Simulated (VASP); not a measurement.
WS2, 3 atoms in the cell. The cell holds a slab with vacuum, 3 atoms: a = 3.180 Å, b = 3.180 Å, c = 21.125 Å, α = 90.00°, β = 90.00°, γ = 120.00°. 

| Item | Value |
| --- | --- |
| Program | VASP 6.6.1 |
| Task | relaxation of cell and atoms |
| Functional | PBE |
| Dispersion | D3(BJ) |
| Potentials or basis | VASP PAW PBE potentials, release 64 (S, W_sv) |
| Cutoff | 600 eV |
| k mesh | 12 × 12 × 1 |
| Occupations | gaussian, width 0.03 eV |
| Spin | no spin polarisation |
| Further INCAR settings | ALGO = Normal; EDIFF = 1e-06; IBRION = 2; EDIFFG = -0.01; NSW = 90; ISIF = 3 |

Potentials or basis: VASP PAW PBE potentials, release 64 (S, W_sv).

Command:

```console
$ cat potpaw_PBE.64/S/POTCAR potpaw_PBE.64/W_sv/POTCAR > POTCAR
$ mpirun -np 4 vasp_std > vasp.out
```

Hardware: 4 MPI ranks on Intel(R) Xeon(R) 6975P-C (Granite Rapids), with other jobs on the host.

Q: Estimate the wall time of this run.

A: It took 64 s on 4 MPI ranks on Intel(R) Xeon(R) 6975P-C (Granite Rapids) (shared host), peak memory 0.44 GiB a rank. Counts: scf iterations 46, k points 19, ion steps 5.
